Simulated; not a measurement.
# CeMg: changes ranked by their effect on the pressure

```
CELL_PARAMETERS angstrom
3.83872 0.00000 0.00000
0.00000 3.83872 0.00000
0.00000 0.00000 3.83872
ATOMIC_POSITIONS crystal
Ce 0.50000 0.50000 0.50000
Mg 0.00000 0.00000 0.00000
```

Atom numbers follow the list: Ce1, Mg2.

Conventional cell: a = 3.839 Å, b = 3.839 Å, c = 3.839 Å, α = 90.00°, β = 90.00°, γ = 90.00°. Ce (atom 1) has 8 Mg at 3.32 Å as nearest neighbours. Mg (atom 2) has 8 Ce at 3.32 Å as nearest neighbours.

Structure from Materials Project entry mp-1062 (possibly hypothetical), not relaxed further.

Semilocal functionals without a Hubbard term describe localised f shells poorly; where the shell is localised, the real material differs.

Theory: DFT, r2SCAN, all-electron LAPW, scalar-relativistic.

Settings: a Γ-centred 10×10×10 k mesh, Fermi–Dirac smearing of 0.03 eV, basis error target 0.25 meV/atom, no spin polarisation.

Spin–orbit coupling is off unless a change turns it on.

In this reference run the pressure is -0.7 GPa (positive in compression). Each change below is made alone, on the same k mesh, with fractional coordinates held unless an atom is moved; x, y and z are the Cartesian axes.

Task: Order the changes by the shift of the pressure, most negative first.
A. functional pbesol
B. volume scaled by 1.025
C. functional pbe
D. functional lda
E. volume scaled by 0.975
F. no relativity

Result: D (-3.0 GPa), A (-1.6 GPa), B (-0.9 GPa), C (+0.2 GPa), E (+1.0 GPa), F (+2.7 GPa).

Time and hardware: 7 timed runs behind this (inputs of 2 atoms) needed 21 to 36 s of wall time each (median 23 s), on one thread (processor not recorded). The program was a development build.
